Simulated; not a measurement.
# ZrCoF6: the cost of one run

Method: DFT PBEsol+U (U_eff = 3 eV on Co d), plane waves, PAW.

### Step 1. Starting point

Symmetry: R-3, No. 148, trigonal system. The conventional cell has a = 5.466 Å, b = 5.466 Å, c = 13.982 Å, α = 90.00°, β = 90.00°, γ = 120.00°. Around Zr (site symmetry -3) lie 6 F at 2.01 Å. Co (site symmetry -3) has 6 F at 2.02 Å as nearest neighbours. Around F (site symmetry 1) lie 1 Zr at 2.01 Å and 1 Co at 2.02 Å.

Coordinates:

```
Zr Co F
1.0
     2.73300    1.57790    4.66067
    -2.73300    1.57790    4.66067
     0.00000   -3.15580    4.66067
Zr Co F
1 1 6
Direct
  0.50000 0.50000 0.50000
  0.00000 0.00000 0.00000
  0.24900 0.66700 0.83200
  0.66700 0.83200 0.24900
  0.83200 0.24900 0.66700
  0.75100 0.33300 0.16800
  0.33300 0.16800 0.75100
  0.16800 0.75100 0.33300
```

An earlier series on this cell reached its lowest free state from «ferromagnetic start, free, symmetry kept, no search», perhaps among other starts.

### Step 2. Total moment locked at zero, no site moments, 0.00 μB per cell

Input file input.yaml:

```yaml
crystal:
  lattice:
    - [2.73300091, 1.57789881, 4.66066966]
    - [-2.73300091, 1.57789881, 4.66066966]
    - [0.0, -3.15579762, 4.66066966]
  atoms:
    - { symbol: Zr, position: [0.5, 0.5, 0.5] }
    - { symbol: Co, position: [0.0, 0.0, 0.0] }
    - { symbol: F, position: [0.249, 0.667, 0.832] }
    - { symbol: F, position: [0.667, 0.832, 0.249] }
    - { symbol: F, position: [0.832, 0.249, 0.667] }
    - { symbol: F, position: [0.751, 0.333, 0.168] }
    - { symbol: F, position: [0.333, 0.168, 0.751] }
    - { symbol: F, position: [0.168, 0.751, 0.333] }
basis:
  ecutwfc: 420
  ecutrho_ratio: 4
kpoints:
  mp_grid: { grid: [4, 4, 4] }
hamiltonian:
  xc: pbesol
  hubbard: { sites: [{ site: 1, l: d, u_eff: 3.0 }] }
scf:
  occupations: { method: gaussian, width: 0.05 }
  lower_state_search: "off"
  max_iter: 150
output:
  forces: true
  stress: true
  eigenvalues: true
  populations: true
  hubbard: { sites: [{ site: 1, l: d }] }
magnetization:
  spin_polarized: true
  initial_magnetization: 0.0
  spin_locking: { lock_magnetization: hard }
```

The lock stays on to the end, so the result is a constrained state.

Launch:

```bash
dft run input.yaml --threads 4 --pin off --max-ram 6144MiB --backend cpu --events-out ev --progress --plain --runs-dir out
```

**Question.** How long does this run take on 4 threads of Intel Xeon at 2.60GHz (Ice Lake), shared host, and how much memory does it need?

About 2.5 s, with a peak of 0.68 GiB.
